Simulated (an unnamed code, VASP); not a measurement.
Given: the input of a run of the unnamed code on Sb.

input.yaml

```yaml
crystal:
  lattice:
    - [3.3545324186, 0.0, 0.0]
    - [-1.6772662093, 2.9051102923, 0.0]
    - [0.0, 0.0, 5.47016065]
  atoms:
    - { symbol: Sb, position: [0.6666666667, 0.3333333333, 0.75] }
    - { symbol: Sb, position: [0.3333333333, 0.6666666667, 0.25] }
hamiltonian:
  xc: lda
  pseudopotentials: { kind: paw }
kpoints:
  mp_grid: { grid: [9, 9, 5] }
scf:
  occupations: { method: fermi_dirac, width: 0.05 }
output:
  forces: true
  stress: true
  eigenvalues: true
relax:
  f_tol: 0.01
  max_steps: 40
  cell: { stress_tol: 0.05 }
```

Potentials or basis: unnamed-code PAW.

Command:

```console
$ dft run input.yaml --threads 2 --pin off --max-ram 5632MiB --backend cpu --events-out ev --progress --plain --runs-dir out
```

Task: Translate it to VASP 6.6.1. Potentials there: VASP PAW LDA potentials, release 64 (Sb).

Result: As run (the cutoff follows the program's own potentials):

The input INCAR:

```
SYSTEM = Sb
PREC = Accurate
ENCUT = 600
EDIFF = 1E-6
ISMEAR = -1
SIGMA = 0.05
LREAL = .FALSE.
LASPH = .TRUE.
NELM = 80
ALGO = Normal
ISIF = 3
LWAVE = .FALSE.
LCHARG = .FALSE.
GGA = CA
IBRION = 2
NSW = 60
EDIFFG = -0.01
```

File KPOINTS:

```
regular mesh
0
G
  9 9 5
  0 0 0
```

File POSCAR:

```
Sb
1.0
    3.3545324186      0.0000000000      0.0000000000
   -1.6772662093      2.9051102923      0.0000000000
    0.0000000000      0.0000000000      5.4701606500
Sb
2
Direct
    0.6666666667      0.3333333333      0.7500000000
    0.3333333333      0.6666666667      0.2500000000
```

Potentials or basis: VASP PAW LDA potentials, release 64 (Sb).

Command:

```bash
$ cat potpaw_LDA.64/Sb/POTCAR > POTCAR
$ mpirun -np 1 vasp_std > vasp.out
```

Both were run:

|  | VASP | unnamed code | unnamed code less VASP |
| --- | --- | --- | --- |
| gap on the k mesh at the Fermi level, each at its own relaxed structure (eV) | none | none | - |
| relaxed volume (Å³/atom) | 25.57 | 25.60 | +0.027 |
| relaxed cell length with the largest relative difference (Å) | 5.388 | 5.287 | -0.1010 |
| energy change over the relaxation (meV/atom) | -9 | -10 | -1.0 |

A gap of «none» marks a metal or a gap that the smearing closes. The two sets of potentials don't hold the same shells in valence.

Caveats: the plane-wave basis is chosen anew once the cell has moved, so the energies of steps on either side of that aren't comparable (unnamed code); the PAW data sets come from PBE, with cores solved anew for the run's functional, which leaves a small shift of forces and pressure (unnamed code). The runs have no spin-orbit coupling, so splittings on Sb are missing.

Time and hardware:

- unnamed code: 5.8 s of wall time on 2 threads of an AMD EPYC 7R43 (Zen 3), started by `dft run input.yaml --threads 2 --pin off --max-ram 5632MiB --backend cpu --events-out ev --progress --plain --runs-dir out`.

Each run was timed once on a shared host, so it is rough. The unnamed code's time covers its whole relaxation, of 8 steps. The unnamed code was a development build.
